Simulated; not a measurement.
**TiPd: the effect of functional**

TiPd:

```
CELL_PARAMETERS angstrom
2.79582 0.00000 0.00000
0.00000 2.79582 0.00000
0.00000 0.00000 3.83982
ATOMIC_POSITIONS crystal
Pd 0.50000 0.50000 0.50000
Ti 0.00000 0.00000 0.00000
```

The cell comes from a database or a generator and needn't be the stable form of this composition.

The cell isn't the ideal one: volume scaled by 0.98.

Alike in all runs:

* Program: an electronic-structure code
* Task: single point
* Potentials or basis: built-in PAW
* k mesh: 9 × 9 × 7
* Occupations: fermi-dirac, width 0.05 eV
* Spin: no spin polarisation

| functional | cutoff | pressure (GPa) |
| --- | --- | --- |
| LDA | 420 eV (not typed: the program's choice for these potentials) | -5.9 |
| PBEsol | 420 eV (not typed: the program's choice for these potentials) | ? |
| r2SCAN | 500 eV (not typed: the program's choice for these potentials) | 3.4 |

Q: What does the run with functional PBEsol give?

A: Pressure -0.7 GPa.

Caveats: the PAW data sets come from PBE, with cores solved anew for the run's functional, which leaves a small shift of forces and pressure.

Wall times with 2 atoms in the input: LDA single point, 1.7 s; PBEsol single point, 2.4 s; r2SCAN single point, 5.4 s. They ran on one thread of Intel Xeon at 2.3 GHz. Each time covers all that its run computed. The hosts were shared with other jobs. The program was a development build.
